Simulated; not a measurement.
# Na$_{3}$Hg: what symmetry allows forces and stress to be

```
CELL_PARAMETERS angstrom
2.64784 1.52873 4.40126
-2.64784 1.52873 4.40126
0.00000 -3.05746 4.40126
ATOMIC_POSITIONS crystal
Na 0.50000 0.50000 0.50000
Na 0.26643 0.26643 0.26643
Na 0.73357 0.73357 0.73357
Hg 0.00000 0.00000 0.00000
```

Theory: DFT PBEsol, scalar-relativistic, plane waves, PAW.

Settings: cutoff 420 eV, Γ-centred mesh 9×9×9 on the computed 4-atom cell, Gaussian smearing of 0.10 eV; no spin polarisation.

This distorted cell has space group R-3m, with 12 operations.

**Question.** Without a calculation: in which directions can each atom feel a force?

**Answer.** A force must be left unchanged by every operation that keeps its atom in place, so it lies in the space that those operations leave fixed. Atoms that the group maps onto each other feel forces of one size.
| atom | site symmetry | operations at the site | equivalent to atom | allowed force (Cartesian) |
| --- | --- | --- | --- | --- |
| Na1 | -3m | 12 | 1 | none |
| Na2 | 3m | 6 | 2 | along (0.00, 0.00, 1.00) |
| Na3 | 3m | 6 | 2 | along (0.00, 0.00, 1.00) |
| Hg4 | -3m | 12 | 4 | none |

That leaves 1 independent force component of 12. A relaxation in this cell that keeps the symmetry moves the atoms in these directions alone.

**Question.** And the stress tensor?

**Answer.** It must be invariant under the point group, which leaves 2 independent components: yz, xz, xy vanish; xx = yy.

**Question.** Do the computed values obey this?

**Answer.** Yes. Forces (eV/Å):
```
Na1  0.000  0.000  0.000
Na2  0.000  0.000 -0.344
Na3  0.000  0.000  0.344
Hg4  0.000  0.000  0.000
```

Stress (GPa, compression positive, xx yy zz yz xz xy): 0.51 0.51 1.01 0.00 0.00 0.00. The program imposes the same operations on density, forces and stress, so this confirms the analysis and is no independent test of the calculation.

Spin–orbit coupling is left out, which can shift energies with elements as heavy as these.

The PBEsol single point behind this (4 atoms in its input) took 6.5 s on one thread (processor not recorded). The program was a development build.
